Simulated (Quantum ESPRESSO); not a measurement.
Crystal: BeSe.

```
Se Be
1.0
     0.00000    2.53500    2.53500
     2.53500    0.00000    2.53500
     2.53500    2.53500    0.00000
Se Be
1 1
Direct
  0.75000 0.75000 0.75000
  0.00000 0.00000 0.00000
```

Base run:

* Program: Quantum ESPRESSO 7.5
* Functional: PBE
* Potentials or basis: PseudoDojo 0.4.1 SR PBE standard
* Cutoff: 1197 eV
* Density cutoff: 4789 eV
* k mesh: 18 × 18 × 18
* Occupations: fixed
* Spin: no spin polarisation

Its results: band gap on the k mesh, mean-field level 2.54 eV, indirect (least direct gap 4.70 eV).

Q: The run is repeated on the same cell with these changes: functional from PBE to PBEsol; potentials or basis from PseudoDojo 0.4.1 SR PBE standard to PseudoDojo 0.4.1 SR PBEsol standard. What comes out?

A: Band gap on the k mesh, mean-field level 2.39 eV, indirect (least direct gap 4.55 eV).

A k mesh can miss the band edges.

Run times: of two timed runs behind this (inputs of 2 atoms), the shorter needed 5.7 min of wall time and the longer 11 min, on one thread of Arm Neoverse V1 or Intel Xeon at 2.5 GHz (Skylake/Cascade Lake). The hosts were shared with other jobs.
